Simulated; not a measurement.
## How much do the gradients of Tl3PbBr5 depend on the method?

Cell: a structure deposited in the COD, its atoms then relaxed with PBE in this cell.

Space group P4_1 (No. 76); a = 8.9030, c = 15.4860 Å.

```csv
site,Wyckoff,site symmetry,x,y,z
Tl1,4a,1,0.1198,0.3168,0.8807
Tl5,4a,1,0.9961,0.8160,0.8030
Tl9,4a,1,0.6384,0.1756,0.8181
Pb,4a,1,0.4847,0.6944,0.8979
Br17,4a,1,0.3522,0.1743,0.2229
Br21,4a,1,0.4917,0.8012,0.1019
Br25,4a,1,0.5122,0.6356,0.5055
Br29,4a,1,0.0261,0.8229,0.2064
Br33,4a,1,0.6698,0.0157,0.3506
```

One atom of each set is listed.

First run. All values are calculated (DFT, PBE, plane waves and PAW, scalar-relativistic, 420 eV cutoff, Γ-centred 3×3×2 k-points, Fermi–Dirac smearing 0.02 eV), not measured.

```csv
site,V_zz (10²¹ V/m²),η
Tl1,-7.49,0.58
Tl5,5.03,0.64
Tl9,-5.65,0.96
Pb,7.45,0.52
Br17,8.41,0.59
Br21,-4.64,0.17
Br25,12.20,0.83
Br29,-5.70,0.23
Br33,10.83,0.25
```

Second run. The same atoms and settings, except that the functional is r2SCAN and the cutoff is 500 eV.

(1) What does the second run give?

Results:

(1) 

| site | V_zz | η | change of V_zz |
| --- | --- | --- | --- |
| Tl1 | -7.06 | 0.60 | +0.43 |
| Tl5 | 4.86 | 0.66 | -0.17 |
| Tl9 | -5.33 | 0.98 | +0.32 |
| Pb | 7.82 | 0.50 | +0.37 |
| Br17 | 8.42 | 0.58 | +0.01 |
| Br21 | -4.36 | 0.16 | +0.28 |
| Br25 | 11.85 | 0.75 | -0.35 |
| Br29 | -4.98 | 0.19 | +0.72 |
| Br33 | 10.83 | 0.26 | 0.00 |

The largest change of V_zz is on Br29, from -5.70 to -4.98. In per cent, |V_zz| changes by -6 to -3 on Tl, +5 on Pb, -13 to 0 on Br (all sites that start above 0.5).

Spin–orbit coupling is left out, which by the program's warning shifts gradients at and beside Pb and Tl by some per cent, and by up to a factor of two.

Of two timed runs behind this (inputs of 36 atoms), the shorter took 2.1 min of wall time and the longer 4.6 min, on 4 threads of Arm Neoverse V2. Launch command: `dft run input.yaml --threads 4 --pin off --max-ram 8192MiB --backend cpu --events-out ev --progress --plain --runs-dir out`. The hosts were shared, and the program was a development build.
